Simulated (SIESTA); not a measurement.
The system is GaP.

```
Ga P
1.0
     3.84172    0.00000    0.00000
    -1.92086    3.32703    0.00000
     0.00000    0.00000    6.33293
Ga P
2 2
Cartesian
  0.0000 2.2180 0.0003
  1.9209 1.1090 3.1668
  0.0000 2.2180 2.3682
  1.9209 1.1090 5.5346
```

Measurements of this composition are mostly on another form, of space group No. 216.

Base run:

```yaml
Program: SIESTA 5.4.2
Functional: LDA
Potentials_or_basis: PseudoDojo 0.4 standard (LDA files)
Basis: DZP (energy shift 0.003 Ry; two zetas on semicore shells)
Grid_cutoff: 800 Ry
Energy_shift: 0.003 Ry
k_mesh: 8 × 8 × 4
Occupations: fermi-dirac, width 0.05 eV
Spin: no spin polarisation
```

Its results: band gap on the k mesh 1.20 eV, direct; pressure -2.2 GPa.

**Question.** The run is repeated on the same cell with these changes: functional from LDA to AM05; potentials or basis from PseudoDojo 0.4 standard (LDA files) to PseudoDojo 0.4 standard (PBEsol files). What comes out?

**Answer.** Band gap on the k mesh 1.31 eV, direct; pressure 0.1 GPa.

Caveats: the basis of atomic orbitals isn't converged, which shifts pressures, moduli and gaps; the potentials were made for another functional, which shifts forces and pressure (some runs).

Wall times with 4 atoms in the input: LDA band structure, 2.3 min on one thread of Arm Neoverse V1; AM05 band structure, 2.4 min on one thread of Intel Xeon Platinum 8488C (Sapphire Rapids). Launch command: `siesta < GaP.fdf > GaP.out 2>&1`. Each time covers all that its run computed. The hosts were shared, so the times are rough.
